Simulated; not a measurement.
The following input was run with an electronic-structure code.

```yaml
crystal:
  lattice:
    - [1.5419935566, -2.1363351817, 0.0]
    - [1.5419935566, 2.1363351817, 0.0]
    - [0.0, 0.0, 8.4484495898]
  atoms:
    - { symbol: Al, position: [0.0, 0.0, 0.0] }
    - { symbol: V, position: [0.5, 0.5, 0.7411342642], spin: 2.0 }
    - { symbol: V, position: [0.0, 0.0, 0.5], spin: 2.0 }
    - { symbol: V, position: [0.5, 0.5, 0.2588657358], spin: 2.0 }
basis:
  ecutwfc: 500
kpoints:
  mp_grid: { grid: [16, 16, 6] }
  band_path:
    path:
      - [[0.0, 0.0, 0.0], [-0.5, 0.5, 0.0], [-0.38024658, 0.61975342, 0.0]]
      - [[0.38024658, 0.38024658, 0.0], [0.0, 0.0, 0.0], [0.0, 0.0, 0.5], [0.38024658, 0.38024658, 0.5]]
      - [[-0.38024658, 0.61975342, 0.5], [-0.5, 0.5, 0.5], [-0.5, 0.5, 0.0]]
      - [[0.0, 0.0, 0.0], [0.0, 0.5, 0.0], [0.0, 0.5, 0.5], [0.0, 0.0, 0.5], [-0.5, 0.5, 0.5]]
    npoints: 14
hamiltonian:
  xc: r2scan
scf:
  occupations: { method: gaussian, width: 0.1 }
  n_extra_bands: 10
output:
  forces: true
  stress: true
  eigenvalues: true
  populations: true
  dos: { projected: true, de: 0.02, nscf_kmesh: { grid: [24, 24, 9] } }
  bader: true
  write_density: true
  write_potential: true
  elf: true
  volumetric_format: npy
magnetization:
  spin_polarized: true
```

Launched with
```bash
dft run input.yaml --threads 1 --pin off --max-ram 2560MiB --backend cpu --events-out ev --progress --plain --runs-dir out
```

Computed with DFT r2SCAN, scalar-relativistic, plane waves, PAW.

Part of what the program printed, abridged:

```
scf.n_extra_bands = 10 over 21 filled bands (N_el = 42.0): the run solves 31 bands
Pseudopotentials: kind: paw
Pseudopotential: Al, paw, valence charge 3, recommended cutoff 500 eV (meta_gga)
Pseudopotential: V, paw, valence charge 13, recommended cutoff 500 eV (meta_gga)
Functional definition: r2SCAN
Crystal: 4 atoms, lattice volume = 55.662 Å³
Basis set: ecut = 500 eV, 1417 PW (Γ), exchange–correlation on 80×80×256 points (64 copies of the dense FFT grid, shifted against one another)
Bands: 31, of which v1, the nominal top of the filled ones, is band 21 counted from 1 (20 counted from 0)
Symmetry: 8 space group operations
Space group: Cmmm (ITA 65), of the structure as read, at distance tolerance 3.8e-5 Å
Magnetic group: BNS 65.481 (UNI 579), of the structure as read, at distance tolerance 3.8e-5 Å
k-points: 292 of 1536
Initial density: superposition of atomic densities (chi_scale 0.1, normalization cell)
Starting moments: Σ|m| = 6 μB on 3 of 4 sites
Initial wavefunctions: pseudopotential atomic-orbital guess
Functional: x = r2scan, c = r2scan; τ floored in thin density (d = 2e-4 eV/Å³)
SCF iter   1: F=—  HF=-9291.342992 eV  |F-HF|=—  |Δ(HF+E_count)|=         —  Δρ=8.82e-2 (↑8.82e-2 ↓3.20e-2) dr2=4.06e0  dr2_τ=6.27e-2  dr2_m=1.47e0  M=3.669 μB ∫|m|=3.785 μB  β_m=0.77  ethr=3.10e-3  ⟨swp⟩=4.8  Hψ=63065  notcnv=0
Mixer restart at iter 1: flushing history
spin=Collinear: Kerker preconditioning applied to the charge; magnetization (m = ρ↑ − ρ↓) channel mixes plain (no charge-response kernel on spin).
SCF iter   2: F=—  HF=-9290.820888 eV  |F-HF|=—  |Δ(HF+E_count)|=   5.22e-1  Δρ=3.61e-2 (↑3.61e-2 ↓1.81e-2) dr2=2.46e0  dr2_τ=8.40e-3  dr2_m=1.47e-1  M=3.407 μB ∫|m|=3.573 μB  β_m=1.00  ethr=3.10e-3  ⟨swp⟩=3.0  Hψ=38825  notcnv=0  defer=1350  κ⁻¹=1.0e0(r=1)
SCF iter   3: F=—  HF=-9291.075839 eV  |F-HF|=—  |Δ(HF+E_count)|=   2.55e-1  Δρ=1.31e-2 (↑1.31e-2 ↓1.24e-2) dr2=1.90e0  dr2_τ=2.29e-3  dr2_m=5.96e-3  M=3.104 μB ∫|m|=3.322 μB  β_m=1.00  ethr=3.10e-3  ⟨swp⟩=2.0  Hψ=26605  notcnv=0  defer=1350  κ⁻¹=4.9e-2(r=2)
SCF iter   4: F=—  HF=-9291.544553 eV  |F-HF|=—  |Δ(HF+E_count)|=   4.69e-1  Δρ=1.04e-2 (↑9.56e-3 ↓1.04e-2) dr2=1.47e0  dr2_τ=1.21e-3  dr2_m=8.36e-3  M=2.859 μB ∫|m|=3.054 μB  β_m=1.00  ethr=3.10e-3  ⟨swp⟩=2.0  Hψ=24826  notcnv=0  defer=1361  κ⁻¹=1.1e-2(r=3)
SCF iter   5: F=—  HF=-9291.733667 eV  |F-HF|=—  |Δ(HF+E_count)|=   1.89e-1  Δρ=7.73e-3 (↑7.73e-3 ↓6.87e-3) dr2=7.36e-2  dr2_τ=1.57e-3  dr2_m=2.80e-3  M=1.656 μB ∫|m|=1.725 μB  β_m=1.00  ethr=3.10e-3  ⟨swp⟩=2.4  Hψ=30330  notcnv=0  defer=1248  κ⁻¹=9.9e-4(r=4)
SCF iter   6: F=—  HF=-9292.317250 eV  |F-HF|=—  |Δ(HF+E_count)|=         —  Δρ=2.56e-2 (↑2.56e-2 ↓2.24e-2) dr2=9.11e-2  dr2_τ=1.13e-2  dr2_m=2.83e-1  M=0.756 μB ∫|m|=0.873 μB  β_m=1.00  ethr=1.75e-4  ⟨swp⟩=2.4  Hψ=38086  notcnv=0  defer=1127
Mixer restart at iter 6: flushing history
SCF iter   7: F=—  HF=-9292.075685 eV  |F-HF|=—  |Δ(HF+E_count)|=   2.42e-1  Δρ=4.60e-3 (↑4.60e-3 ↓4.26e-3) dr2=2.63e-2  dr2_τ=5.49e-4  dr2_m=6.83e-3  M=0.633 μB ∫|m|=0.726 μB  β_m=1.00  ethr=1.19e-4  ⟨swp⟩=2.0  Hψ=34208  notcnv=0  defer=1127
SCF iter   8: F=—  HF=-9292.085385 eV  |F-HF|=—  |Δ(HF+E_count)|=   9.70e-3  Δρ=3.53e-3 (↑3.53e-3 ↓3.04e-3) dr2=1.73e-2  dr2_τ=1.87e-4  dr2_m=3.79e-3  M=0.523 μB ∫|m|=0.608 μB  β_m=1.00  ethr=6.27e-5  ⟨swp⟩=1.2  Hψ=22401  notcnv=0  defer=1000  κ⁻¹=1.0e0(r=1)
SCF iter   9: F=—  HF=-9292.091098 eV  |F-HF|=—  |Δ(HF+E_count)|=   5.71e-3  Δρ=1.62e-3 (↑1.62e-3 ↓1.31e-3) dr2=5.44e-3  dr2_τ=4.30e-5  dr2_m=5.77e-4  M=0.244 μB ∫|m|=0.323 μB  β_m=1.00  ethr=4.13e-5  ⟨swp⟩=2.9  Hψ=35051  notcnv=0  defer=1036  κ⁻¹=3.4e-2(r=2)
SCF iter  10: F=—  HF=-9292.092102 eV  |F-HF|=—  |Δ(HF+E_count)|=   1.00e-3  Δρ=9.84e-4 (↑9.84e-4 ↓8.19e-4) dr2=1.42e-3  dr2_τ=2.04e-5  dr2_m=1.96e-4  M=0.094 μB ∫|m|=0.172 μB  β_m=1.00  ethr=1.29e-5  ⟨swp⟩=2.2  Hψ=26306  notcnv=0  defer=1014  κ⁻¹=1.8e-2(r=3)
SCF iter  11: F=—  HF=-9292.094041 eV  |F-HF|=—  |Δ(HF+E_count)|=   1.94e-3  Δρ=5.03e-4 (↑5.03e-4 ↓4.68e-4) dr2=1.96e-4  dr2_τ=4.63e-6  dr2_m=6.51e-5  M=0.039 μB ∫|m|=0.098 μB  β_m=1.00  ethr=3.37e-6  ⟨swp⟩=2.0  Hψ=30633  notcnv=0  defer=1013  κ⁻¹=5.9e-3(r=4)
SCF iter  12: F=—  HF=-9292.094685 eV  |F-HF|=—  |Δ(HF+E_count)|=   6.44e-4  Δρ=3.60e-4 (↑3.60e-4 ↓3.02e-4) dr2=3.35e-5  dr2_τ=2.15e-6  dr2_m=4.63e-5  M=0.065 μB ∫|m|=0.103 μB  β_m=1.00  ethr=4.67e-7  ⟨swp⟩=2.0  Hψ=30501  notcnv=0  defer=1009  κ⁻¹=8.9e-4(r=5)
SCF iter  13: F=—  HF=-9292.094813 eV  |F-HF|=—  |Δ(HF+E_count)|=   1.28e-4  Δρ=2.79e-4 (↑2.79e-4 ↓2.34e-4) dr2=1.82e-5  dr2_τ=1.27e-6  dr2_m=2.91e-5  M=0.058 μB ∫|m|=0.084 μB  β_m=1.00  ethr=7.98e-8  ⟨swp⟩=2.0  Hψ=30570  notcnv=0  defer=1009  κ⁻¹=1.4e-4(r=6)
SCF iter  14: F=—  HF=-9292.094917 eV  |F-HF|=—  |Δ(HF+E_count)|=   1.04e-4  Δρ=1.04e-4 (↑9.50e-5 ↓1.04e-4) dr2=2.01e-6  dr2_τ=2.24e-7  dr2_m=4.81e-6  M=0.020 μB ∫|m|=0.033 μB  β_m=1.00  ethr=4.34e-8  ⟨swp⟩=2.0  Hψ=30775  notcnv=0  defer=1000  κ⁻¹=3.9e-5(r=7)
SCF iter  15: F=—  HF=-9292.094931 eV  |F-HF|=—  |Δ(HF+E_count)|=   1.45e-5  Δρ=6.72e-5 (↑5.91e-5 ↓6.72e-5) dr2=8.04e-7  dr2_τ=7.24e-8  dr2_m=1.77e-6  M=0.011 μB ∫|m|=0.021 μB  β_m=1.00  ethr=4.77e-9  ⟨swp⟩=2.0  Hψ=30950  notcnv=0  defer=996  κ⁻¹=1.4e-5(r=8)
SCF iter  16: F=—  HF=-9292.094939 eV  |F-HF|=—  |Δ(HF+E_count)|=   7.81e-6  Δρ=4.05e-5 (↑3.63e-5 ↓4.05e-5) dr2=7.66e-7  dr2_τ=2.99e-8  dr2_m=5.84e-7  M=0.004 μB ∫|m|=0.011 μB  β_m=0.61  ethr=1.91e-9  ⟨swp⟩=2.1  Hψ=30752  notcnv=0  defer=996  κ⁻¹=6.7e-6(r=8)
SCF iter  17: F=—  HF=-9292.094942 eV  |F-HF|=—  |Δ(HF+E_count)|=   2.25e-6  Δρ=2.02e-5 (↑2.02e-5 ↓1.67e-5) dr2=1.91e-7  dr2_τ=6.85e-9  dr2_m=1.05e-7  M=0.000 μB ∫|m|=0.003 μB  β_m=0.89  ethr=1.82e-9  ⟨swp⟩=2.0  Hψ=30667  notcnv=0  defer=996  κ⁻¹=4.8e-6(r=8)
SCF iter  18: F=—  HF=-9292.094942 eV  |F-HF|=—  |Δ(HF+E_count)|=   2.81e-7  Δρ=1.15e-5 (↑1.15e-5 ↓7.87e-6) dr2=4.79e-8  dr2_τ=2.60e-9  dr2_m=2.54e-8  M=0.000 μB ∫|m|=0.001 μB  β_m=0.30  ethr=4.54e-10  ⟨swp⟩=2.0  Hψ=30585  notcnv=0  defer=996  κ⁻¹=1.7e-5(r=8)
SCF iter  19: F=—  HF=-9292.094942 eV  |F-HF|=—  |Δ(HF+E_count)|=   1.01e-7  Δρ=4.19e-6 (↑4.19e-6 ↓3.52e-6) dr2=5.77e-9  dr2_τ=2.92e-10  dr2_m=5.33e-9  M=0.000 μB ∫|m|=0.001 μB  β_m=0.30  ethr=1.14e-10  ⟨swp⟩=2.0  Hψ=30612  notcnv=0  defer=996  κ⁻¹=4.6e-5(r=8)
SCF iter  20: F=—  HF=-9292.094942 eV  |F-HF|=—  |Δ(HF+E_count)|=   3.06e-8  Δρ=3.42e-6 (↑3.42e-6 ↓2.26e-6) dr2=5.29e-9  dr2_τ=1.17e-10  dr2_m=2.99e-9  M=0.000 μB ∫|m|=0.000 μB  β_m=0.79  ethr=1.37e-11  ⟨swp⟩=2.0  Hψ=30534  notcnv=0  defer=996  κ⁻¹=2.7e-5(r=8)
SCF iter  21: F=—  HF=-9292.094942 eV  |F-HF|=—  |Δ(HF+E_count)|=   1.53e-8  Δρ=2.13e-6 (↑2.13e-6 ↓1.33e-6) dr2=2.48e-9  dr2_τ=4.12e-11  dr2_m=1.05e-9  M= 0.000 μB ∫|m|=0.000 μB  β_m=1.00  ethr=1.26e-11  ⟨swp⟩=2.0  Hψ=30464  notcnv=0  defer=996  κ⁻¹=1.6e-5(r=8)
SCF iter  22: F=—  HF=-9292.094942 eV  |F-HF|=—  |Δ(HF+E_count)|=   4.69e-9  Δρ=8.47e-7 (↑5.24e-7 ↓8.47e-7) dr2=7.27e-10  dr2_τ=1.02e-11  dr2_m=9.49e-11  M= 0.000 μB ∫|m|=0.000 μB  β_m=1.00  ethr=5.91e-12  ⟨swp⟩=2.0  Hψ=30576  notcnv=0  defer=996  κ⁻¹=5.7e-5(r=8)
SCF iter  23: F=—  HF=-9292.094942 eV  |F-HF|=—  |Δ(HF+E_count)|=  1.82e-11  Δρ=2.05e-6 (↑7.14e-7 ↓2.05e-6) dr2=6.52e-9  dr2_τ=4.95e-11  dr2_m=4.96e-10  M= 0.000 μB ∫|m|=0.000 μB  β_m=1.00  ethr=1.73e-12  ⟨swp⟩=8.0  Hψ=84380  notcnv=0  κ⁻¹=4.3e-5(r=8)
SCF iter  24: F=-9292.094942 eV  HF=-9292.094942 eV  |F-HF|=2.87e-9  |Δ(HF+E_count)|=   2.10e-9  Δρ=1.01e-6 (↑6.52e-7 ↓1.01e-6) dr2=3.47e-9  dr2_τ=1.46e-11  dr2_m=3.84e-11  M= 0.000 μB ∫|m|=0.000 μB  ethr=1.73e-12  ⟨swp⟩=5.0  Hψ=62450  notcnv=0
SCF 1 converged in 24 iterations: F = -9292.094942 eV  dr2 = 3.47e-9
WARN: the starting moments were not kept: the SCF closed with an absolute magnetisation of 2.2e-5 μB, where they sum to 6 μB in size (3 sites). That is at most 0.1 of that sum. Measured as dr2_m measures the in/out step, that magnetisation stands 1.0e-10 eV from none, at or under the dr2_threshold of 1.0e-7 eV: it is no larger than a step whose dr2_m would equal this threshold. The system may hold no moment; this SCF shows only that its start led to no more than that. To try another start: raise the starting moments (crystal.atoms[].spin, magnetization.per_species, magnetization.initial_magnetization, or on a non-collinear deck that types none of these the spinor_matrix: blocks that start it ...
this state was not tested for a lower state beside it, because the mixer in use, unlike msr1, does not test its closes by its own steps (another_mixer; see scf.mixing.algorithm and scf.lower_state_search)
SCF converged after 24 iterations
Magnetization:  0.0000 μB (21.0000 up, 21.0000 down)
Absolute magnetization: 0.0000 μB (∫|ρ↑−ρ↓|, with the PAW one-centre terms)
Spin contamination: 0.0000 ħ² per cell (⟨S²⟩ above its minimum at these occupations)
Per-site moments (μB) at R_I (Å): [(3.53667588e-7, 1.08681594), (-5.89686270e-6, 1.05393317), (-5.92940417e-6, 1.05393317), (-5.89686270e-6, 1.05393317)]
Free energy (F): -9292.094942 eV
Harris-Foulkes:  -9292.094942 eV  (|F-HF|=2.87e-9)
Internal energy: -9292.072060 eV  (E = F + TS)
E sigma→0 (E₀):  -9292.083501 eV
Entropy (-TS):   -0.022882 eV (-5.720 meV/atom)
Fermi energy:    14.258345 eV
--- Per-component energies (eV) ---
  E_band       = -541.046034
  E_kinetic    = 1032.143838
  E_local      = -4424.471448  (includes V_loc(G=0)·N_el)
  E_nonlocal   = -127.641363
  E_hartree    = 2071.028421
  E_xc         = -417.197735
  E_vxc        = -584.805559  (∫ρ·V_xc dr)
  E_paw        = -3836.619382  (= ΣΔE_a)
  E_vpaw       = -616.515697  (= ΣTr[D̂ρ^β])
  E_aug_tail   = 0.000532  (compensation charges beyond the density's cutoff)
  E_vtau       = 38.185596  (kinetic-family band-sum trace: ∫τ·v_τ [+ j·A + Jᵃ·Aᵃ] dr)
  E_ewald      = -3588.457473
  E_core_change = -0.857451  (= ΣΔE_core)
  E_smearing   = -0.022882  (= −TS)
--- Forces (eV/Å), atoms counted from 1 ---
  atom   1  Al     0.00000000     0.00000000     0.00000000
  atom   2  V      0.00000000     0.00000000    -0.02876667
  atom   3  V      0.00000000     0.00000000     0.00000000
  atom   4  V      0.00000000     0.00000000     0.02876667
--- Stress (GPa, compression-positive) ---
       -2.426353       0.000000       0.000000
        0.000000      -2.993947       0.000000
        0.000000       0.000000      -2.214782
  P = ⅓ Tr σ = -2.5450 GPa (-25.450 kbar)
--- Band table (eV; the first three rows and the last of 584) ---
  k-point 0 ↑: bands = ["-52.1724", "-52.1290", "-51.9617", "-25.1756", "-24.9192", "-24.6188", "-24.5281", "-24.4345", "-24.3780", "-24.3772", "-24.3362", "-24.3178", "4.2805", "8.5056", "8.5075", "11.0594", "13.0385", "13.0584", "13.6737", "14.4673", "14.7721", "14.8456", "15.2093", "16.0539", "16.5268", "16.6570", "16.6762", "16.7356", "16.8219", "17.0459", "17.7792"]
  k-point 1 ↑: bands = ["-52.1724", "-52.1290", "-51.9617", "-25.1760", "-24.9186", "-24.6188", "-24.5281", "-24.4347", "-24.3779", "-24.3772", "-24.3362", "-24.3178", "4.2936", "7.9752", "9.1445", "11.0161", "12.9419", "13.0608", "13.6684", "14.4706", "14.7689", "14.8481", "15.1338", "16.0631", "16.5157", "16.6705", "16.6795", "16.7442", "16.8240", "17.0427", "17.7710"]
  k-point 2 ↑: bands = ["-52.1724", "-52.1290", "-51.9617", "-25.1767", "-24.9173", "-24.6189", "-24.5281", "-24.4352", "-24.3779", "-24.3772", "-24.3362", "-24.3178", "4.3206", "7.6186", "9.7980", "10.8577", "12.7300", "13.0655", "13.6578", "14.4769", "14.7626", "14.8531", "15.0059", "16.0818", "16.5025", "16.6618", "16.7105", "16.7590", "16.8279", "17.0361", "17.7543"]
  k-point 291 ↓: bands = ["-52.0058", "-51.9828", "-51.8370", "-25.1544", "-25.0574", "-24.9377", "-24.9336", "-24.8939", "-24.8214", "-24.7862", "-24.6046", "-24.4164", "10.7088", "11.1682", "11.3371", "11.4385", "12.2438", "12.6739", "13.1432", "13.5058", "14.7347", "15.9634", "16.3939", "16.4508", "16.7238", "17.3215", "17.6512", "17.8973", "18.0290", "18.2774", "20.6408"]
--- Löwdin populations: 4 sites ---
  site symbol q [e]    m [muB]
     0     Al      3.4047     0.0000
     1      V     12.6978     0.0000
     2      V     12.7565     0.0000
     3      V     12.6978     0.0000
  spilling = 0.010551 (of n_electrons = 42.000000)
--- Bader charges: 4 sites ---
  site symbol charge [e]  shift [e]    m [muB]
     0     Al     -0.3045     0.0003     0.0000
     1      V      0.0937     0.0003     0.0000
     2      V      0.1171     0.0008     0.0000
     3      V      0.0937     0.0003     0.0000
  estimated error of the sums over rays = 7.9e-4 e
```

Self-consistency was reached.

Run time: the r2SCAN single point behind this (4 atoms in its input) took 7.4 min on one thread (processor not recorded). The program was a development build.
